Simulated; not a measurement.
# CrB: strain energy, fitted

CrB, Cmcm, a = 2.925 Å, b = 7.837 Å, c = 2.914 Å. The structure is a COD entry; whether it is the stable form wasn't checked. The program: PBE, PAW, 420 eV, Γ-centred 12×6×12 mesh on 8 atoms, Gaussian smearing 0.10 eV; no spin polarisation. Series: biaxial strain in the a-b plane, c and atoms relaxed; x is the strain in per cent. y is the free energy over the unstrained cell, V0 = 8.349 Å³/atom.

```tsv
x (%)	y (meV/atom)
-6.0	137.42
-4.0	58.67
-2.0	13.98
0.0	0.00
2.0	12.63
4.0	?
6.0	101.76
```

Task: Fit y = c2 x² + c3 x³ to the other rows, turn c2 into a modulus, and predict the missing energy.

Result: Least squares on the rows shown. y = 3.3233 x² − 0.082690 x³. In eV per unit strain² c2 is 33.23; M is the biaxial modulus (E = M V0 ε²): 33.23 × 160.2 / (8.349) = 638 GPa. At x = 4.0 the fit asked for gives 47.88 meV/atom. The run gave 47.76 meV/atom, so the fit is 0.12 meV/atom too high, within twice the rms miss on the fitted rows (0.10 meV/atom).

Spin polarisation was left out, and a magnetic state may lie lower.

Cost: 7 runs of about 26 core-minutes in all, on Arm Neoverse V1 (shared hosts).